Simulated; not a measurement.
Theory: DFT PBE, scalar-relativistic, plane waves, PAW. Settings: cutoff 420 eV, Γ-centred meshes spaced at most about 0.3 Å⁻¹ (2π included), Gaussian smearing. No spin polarisation.

All energies are static (0 K, no zero-point motion).

Two forms of Lu₂SiO₅ were relaxed alike.

A.

```xyz
16
Lattice="5.5406 -2.7723 0.0000 5.5406 2.7723 0.0000 -3.8464 0.0000 6.5326" Properties=species:S:1:pos:R:3 pbc="T T T"
Lu    0.7630    0.0000    4.9900
Lu    6.4718    0.0000    1.5426
Lu   10.0258    0.0000    1.3043
Lu   -2.7911    0.0000    5.2284
Si    4.7432    0.0000    4.1703
Si    2.4915    0.0000    2.3623
O     6.5171    0.0000    3.9757
O     4.5141    0.0000    2.5065
O     4.5692   -1.4272    4.9888
O     4.5692    1.4272    4.9888
O     0.7176    0.0000    2.5569
O     2.7206    0.0000    4.0262
O     2.6655   -1.4272    1.5439
O     2.6655    1.4272    1.5439
O     5.5406   -1.3786    0.0000
O     5.5406    1.3786    0.0000
```

B.

```xyz
16
Lattice="7.4111 -2.6395 0.0000 7.4111 2.6395 0.0000 0.0000 0.0000 5.3632" Properties=species:S:1:pos:R:3 pbc="T T T"
Lu   10.0425    1.0830    0.4266
Lu   10.0425   -1.0830    3.1082
Lu    4.7798    1.0830    0.4266
Lu    4.7798   -1.0830    3.1082
Si    7.4111   -1.6171    4.9756
Si    7.4111    1.6171    2.2940
O     7.4111    2.4224    0.7674
O     8.7590   -0.7321    5.0142
O     6.0633   -0.7321    5.0142
O     7.4111   -2.4224    3.4490
O     8.7590    0.7321    2.3326
O     6.0633    0.7321    2.3326
O     3.4220   -0.0443    4.3985
O     3.4220    0.0443    1.7169
O    11.4002    0.0443    1.7169
O    11.4002   -0.0443    4.3985
```

Task: Which is lower in energy, and by how much?

Result: They are level within the accuracy (1 meV/atom apart, with B the lower in these runs). A has space group C2/m (No. 12), 12.5 Å³/atom and a gap of 3.92 eV on its mesh; B has space group Cmc2_1 (No. 36), 13.1 Å³/atom and a gap of 3.61 eV. Counting O atoms around Lu and Si (those within 1.25 times the shortest such distance or 1.15 times the sum of covalent radii, 1.27 where that leaves under three; a plus sign parts nearer from farther groups; a slash parts the counts of unlike sites), A has Lu 5/6, Si 4+1 and B has Lu 6, Si 4. Both come from invented guesses. The lowest form computed isn't among them: it has space group C2/c (No. 15), 13.3 Å³/atom, is reached from a Materials Project cell and lies 120 meV/atom below the best shown.

Kohn–Sham gaps at this level usually fall short of measured ones. Cells relaxed within their symmetry can be saddle points. Some types were kept out of the candidates beforehand, so the set may lack a known form.
